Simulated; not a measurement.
## Ca₃BiN (Pm-3m), tetragonal deformation path

Theory: DFT PBE, scalar-relativistic, plane waves, PAW. Cutoff 420 eV, Γ-centred 8×8×8 k-points, Gaussian smearing of 0.03 eV. Spin–orbit coupling is left out, which matters for the heavy elements here. No spin polarisation. Energies are free energies at this smearing, counted from the undisturbed cell; pressure is positive in compression.

Reference structure (as given, not relaxed at this level; it stands at 0.8 GPa, and it needn't be the usual structure):

```yaml
crystal:
  lattice:
    - [4.88840, 0.00000, 0.00000]
    - [0.00000, 4.88840, 0.00000]
    - [0.00000, 0.00000, 4.88840]
  atoms:
    - { symbol: Ca, position: [0.00000, 0.50000, 0.50000] }
    - { symbol: Ca, position: [0.50000, 0.00000, 0.50000] }
    - { symbol: Ca, position: [0.50000, 0.50000, 0.00000] }
    - { symbol: Bi, position: [0.00000, 0.00000, 0.00000] }
    - { symbol: N, position: [0.50000, 0.50000, 0.50000] }
```

At fixed volume and fractional coordinates, lengths along (0.000, 0.000, 1.000) are scaled against those across it; ρ is that ratio over its starting value.

```
    ρ  ΔE (meV/atom) pressure (GPa) gap on the mesh (eV)
0.707              ?             9.6                  0.00
0.780          338.0               ?                  0.00
0.850          135.2             3.0                  0.00
1.000            0.0             0.8                  0.38
1.200          135.9             3.4                  0.00
1.300          274.7             6.1                  0.00
1.414          471.5             9.8                  0.00
```

Where the gap reads zero the k-mesh, chosen for the insulator, is on the coarse side.

**Question.** Give the withheld values.

**Answer.** ΔE (meV/atom) at ρ = 0.707: 669.6; pressure (GPa) at ρ = 0.780: 6.0.

Timing: 7 of the runs behind this (PBE single point; inputs of 5 atoms) took 9.5 to 19 s of wall time each (median 18 s), on one thread (processor not recorded). Launch command: `dft run input.yaml --threads 1 --pin off --max-ram 1228MiB --backend cpu --events-out ev --progress --plain --runs-dir out`. The program was a development build.
